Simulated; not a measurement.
# TiZn2O4: do the settings matter for the field gradients?

Cell: an entry of the Crystallography Open Database (COD), atoms as given.

Space group P4_322 (No. 95); a = 5.9927, c = 8.4266 Å.

| site | Wyckoff | site symmetry | x | y | z |
| --- | --- | --- | --- | --- | --- |
| Ti | 4b | .2. | 0.5000 | 0.2361 | 0.0000 |
| Zn5 | 4a | .2. | 0.2580 | 0.0000 | 0.2500 |
| Zn9 | 4c | ..2 | 0.2545 | 0.2545 | 0.6250 |
| O13 | 8d | 1 | 0.2648 | 0.0307 | 0.0004 |
| O21 | 8d | 1 | 0.2551 | 0.4867 | 0.0173 |

One atom of each set is listed.

Reference run. Level of theory: DFT, PBE, plane waves and PAW, scalar-relativistic, 420 eV cutoff, Γ-centred 4×4×3 k-points, Fermi–Dirac smearing 0.02 eV.

Problem. The input is changed as follows: `scf.occupations`: {method: fermi_dirac, width: 0.02} → {method: gaussian, width: 5.0}; `scf.max_iter`: not typed → 75. What happens to V_zz (10²¹ V/m²) and η?

Solution. 

| site | V_zz reference | η reference | V_zz changed | η changed |
| --- | --- | --- | --- | --- |
| Ti | 1.18 | 0.37 | -1.21 | 0.98 |
| Zn5 | -1.85 | 0.57 | -1.19 | 0.69 |
| Zn9 | -1.49 | 0.70 | -1.10 | 0.69 |
| O13 | 3.16 | 0.56 | -2.83 | 0.77 |
| O21 | 3.45 | 0.48 | 2.92 | 0.69 |

The largest change of V_zz along a kept axis is on Zn5, from -1.85 to -1.19. The whole tensor moves most on O21, by 1.67 along its most changed direction. In per cent, |V_zz| changes by -36 to -26 on Zn, -15 on O (all sites that start above 0.5, bar those whose gradient vanishes or changes sign or whose main axis turns by over 40°). Where |V_zz| stays above 0.1 and the axes keep their order, η moves most on O21, from 0.48 to 0.69. On O13, Ti the largest principal value lies along another axis in the second run, so the two V_zz can't be compared directly. At these positions the changed run has forces up to 3.1 eV/Å, so its atoms aren't at their own equilibrium. Its pressure is 35 GPa, against 6 GPa in the reference run. SCF iterations: 9 and 10. The changed input holds a smearing of electronvolts, so its numbers aren't properties of the crystal.

On the reference run: At this cell the PBE pressure is 6 GPa, so with PBE the cell would grow if it were relaxed. The largest force is 0.8 eV/Å, so the atoms aren't at the calculated equilibrium and relaxing them would move these values.

Cost: of two timed runs behind this (inputs of 28 atoms), the shorter took 1.8 min of wall time and the longer 4.3 min, on one thread of Arm Neoverse V1. Launch command: `dft run input.yaml --threads 1 --pin off --max-ram 3072MiB --backend cpu --events-out ev --progress --plain --runs-dir out`. The hosts were shared, and the program was a development build.
